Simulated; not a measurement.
Pt:

```
Pt
1.0
     0.00000    1.96090    1.96090
     1.96090    0.00000    1.96090
     1.96090    1.96090    0.00000
Pt
1
Direct
  0.00000 0.00000 0.00000
```

Base run:

| Item | Value |
| --- | --- |
| Program | unnamed code |
| Functional | r2SCAN |
| Potentials or basis | all-electron LAPW, scalar-relativistic |
| Cutoff | 270 eV |
| Density cutoff | 1081 eV |
| Basis error allowed | 0.001 eV/atom |
| k mesh | 12 × 12 × 12 |
| Occupations | fermi-dirac, width 0.05 eV |
| Spin | no spin polarisation |

Its results: pressure 4.2 GPa.

The run is repeated on the same cell with these changes: functional from r2SCAN to BLYP. What comes out?

Pressure 25.6 GPa.

Caveats: so large a pressure means that the cell lies far from this level's equilibrium, or that cutoff or potentials fall short (some runs).

Not every run made on this cell is shown here.

Wall times: BLYP band structure, 13 s on one thread of Arm Neoverse V1; r2SCAN band structure, 14 s on one thread of Arm Neoverse V2. Each time covers all that its run computed. The hosts were shared, so the times are rough. The program was a development build.
